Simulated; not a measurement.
Wanted: the native input for a run.

```
Task                : single point
Functional          : PBE
Potentials or basis : built-in PAW
Cutoff              : 420 eV (not typed: the program's choice for these potentials)
k mesh              : 8 × 8 × 8
Occupations         : gaussian, width 0.011 eV
Spin                : no spin polarisation
```

Crystal: SnAs.

```
CELL_PARAMETERS angstrom
0.00000 2.84050 2.84050
2.84050 0.00000 2.84050
2.84050 2.84050 0.00000
ATOMIC_POSITIONS crystal
Sn 0.00000 0.00000 0.00000
As 0.50000 0.50000 0.50000
```

These files were run (other wordings do the same):

input.yaml

```yaml
crystal:
  lattice:
    - [0.0, 2.8405, 2.8405]
    - [2.8405, 0.0, 2.8405]
    - [2.8405, 2.8405, 0.0]
  atoms:
    - { symbol: Sn, position: [0.0, 0.0, 0.0] }
    - { symbol: As, position: [0.5, 0.5, 0.5] }
hamiltonian:
  xc: pbe
  pseudopotentials: { kind: paw }
kpoints:
  mp_grid: { grid: [8, 8, 8] }
scf:
  occupations: { method: gaussian, width: 0.011 }
output:
  forces: true
  stress: true
  eigenvalues: true
```

Potentials or basis: built-in PAW.

The run is started by

```console
$ dft run input.yaml --threads 2 --pin off --max-ram 5632MiB --backend cpu --events-out ev --progress --plain --runs-dir out
```

It gave:

```yaml
Pressure: 4.9 GPa
Band_gap_on_the_k_mesh: none (metal or under the smearing width)
```

It took 0.9 s on 2 threads of Arm Neoverse V1, with other jobs on the host, peak memory 0.32 GiB.
